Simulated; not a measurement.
Input, command and steps of a relaxation.

```yaml
crystal:
  lattice:
    - [4.794, 0.0, 0.0]
    - [0.0, 4.794, 0.0]
    - [0.0, 0.0, 4.794]
  atoms:
    - { symbol: Ca, position: [0.0, 0.0, 0.0] }
    - { symbol: Tl, position: [0.0, 0.5, 0.5] }
    - { symbol: Tl, position: [0.5, 0.0, 0.5] }
    - { symbol: Tl, position: [0.5, 0.5, 0.0] }
basis:
  ecutwfc: 420
kpoints:
  mp_grid: { grid: [10, 10, 10] }
hamiltonian:
  xc: pbe
scf:
  occupations: { method: gaussian, width: 0.1 }
output:
  forces: true
  stress: true
  eigenvalues: true
  write_density: true
  write_potential: true
  elf: true
  volumetric_format: npy
relax:
  adjacent_minimum: "off"
  f_tol: 0.005
  max_steps: 80
  cell: { stress_tol: 0.05 }
```

```bash
dft run input.yaml --threads 1 --pin off --max-ram 2560MiB --backend cpu --events-out ev --progress --plain --runs-dir out
```

These are results of DFT PBE, scalar-relativistic, plane waves, PAW, not measurements.

Of 4 frames 4 are shown, positions in Å and forces in eV/Å; the SCF threshold varies from step to step. Steps run on the plane waves of an earlier cell, with a Pulay correction in the pressure. The basis is chosen afresh for the last frame, the zero of the energies, and at times for earlier ones too; energy and pressure step there, also at an unchanged geometry.

```xyz
4
Lattice="4.7940 0.0000 0.0000 0.0000 4.7940 0.0000 0.0000 0.0000 4.7940" Properties=species:S:1:pos:R:3:forces:R:3 pbc="T T T" step=1 free_energy_over_end_meV_per_atom=10.29 pressure_GPa=2.09
Ca    0.0000    0.0000    0.0000    0.0000    0.0000    0.0000
Tl    0.0000    2.3970    2.3970    0.0000    0.0000    0.0000
Tl    2.3970    0.0000    2.3970    0.0000    0.0000    0.0000
Tl    2.3970    2.3970    0.0000    0.0000    0.0000    0.0000
4
Lattice="4.8803 0.0000 0.0000 0.0000 4.8803 0.0000 0.0000 0.0000 4.8803" Properties=species:S:1:pos:R:3:forces:R:3 pbc="T T T" step=2 free_energy_over_end_meV_per_atom=0.42 pressure_GPa=0.17
Ca    0.0000    0.0000    0.0000    0.0000    0.0000    0.0000
Tl    0.0000    2.4402    2.4402    0.0000    0.0000    0.0000
Tl    2.4402    0.0000    2.4402    0.0000    0.0000    0.0000
Tl    2.4402    2.4402    0.0000    0.0000    0.0000    0.0000
4
Lattice="4.8884 0.0000 0.0000 0.0000 4.8884 0.0000 0.0000 0.0000 4.8884" Properties=species:S:1:pos:R:3:forces:R:3 pbc="T T T" step=3 free_energy_over_end_meV_per_atom=0.37 pressure_GPa=0.02
Ca    0.0000    0.0000    0.0000    0.0000    0.0000    0.0000
Tl    0.0000    2.4442    2.4442    0.0000    0.0000    0.0000
Tl    2.4442    0.0000    2.4442    0.0000    0.0000    0.0000
Tl    2.4442    2.4442    0.0000    0.0000    0.0000    0.0000
4
Lattice="4.8884 0.0000 0.0000 0.0000 4.8884 0.0000 0.0000 0.0000 4.8884" Properties=species:S:1:pos:R:3:forces:R:3 pbc="T T T" step=4 free_energy_over_end_meV_per_atom=0.00 pressure_GPa=0.02
Ca    0.0000    0.0000    0.0000    0.0000    0.0000    0.0000
Tl    0.0000    2.4442    2.4442    0.0000    0.0000    0.0000
Tl    2.4442    0.0000    2.4442    0.0000    0.0000    0.0000
Tl    2.4442    2.4442    0.0000    0.0000    0.0000    0.0000
```

The run took 56 s on 1 thread of Arm Neoverse V1, on a shared host, peak memory 0.45 GiB.

Spin–orbit coupling is left out, which can shift energies with elements as heavy as these.